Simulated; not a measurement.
## CrCuSe2: the effect of functional

The system is CrCuSe2.

```
Se Cu Cr
1.0
     1.83800    1.06117    6.45667
    -1.83800    1.06117    6.45667
     0.00000   -2.12234    6.45667
Se Cu Cr
2 1 1
Cartesian
  0.0000 0.0000 5.0556
  0.0000 0.0000 14.3144
  0.0000 0.0000 16.5807
  0.0000 0.0000 0.0000
```

Alike in all runs:

| Item | Value |
| --- | --- |
| Program | unnamed code |
| Task | band structure |
| Potentials or basis | built-in PAW |
| Cutoff | 420 eV (not typed: the program's choice for these potentials) |
| k mesh | 9 × 9 × 9 |
| Occupations | fermi-dirac, width 0.05 eV |
| Spin | collinear spin, ferromagnetic start |
| Starting moments | [0.0, 0.0, 0.6, 3.0] μB |

| functional | pressure (GPa) | moment (μB) | largest force (eV/Å) |
| --- | --- | --- | --- |
| LDA | -5.9 | 2.99 | 0.82 |
| PBE | ? | ? | ? |
| PBEsol | -2.7 | 3.00 | 0.81 |

What does the run with functional PBE give?

Pressure 1.8 GPa; moment 3.00 μB; largest force 0.79 eV/Å.

Caveats: only a ferromagnetic start was run, and an antiferromagnetic order may lie lower in energy; the PAW data sets come from PBE, with cores solved anew for the run's functional, which leaves a small shift of forces and pressure (some runs).

Wall times with 4 atoms in the input: PBEsol band structure, 73 s; PBE band structure, 73 s; LDA band structure, 93 s. They ran on 2 threads of Intel Xeon at 2.7 GHz. This isn't a like-for-like benchmark. The hosts were shared with other jobs. The program was a development build.
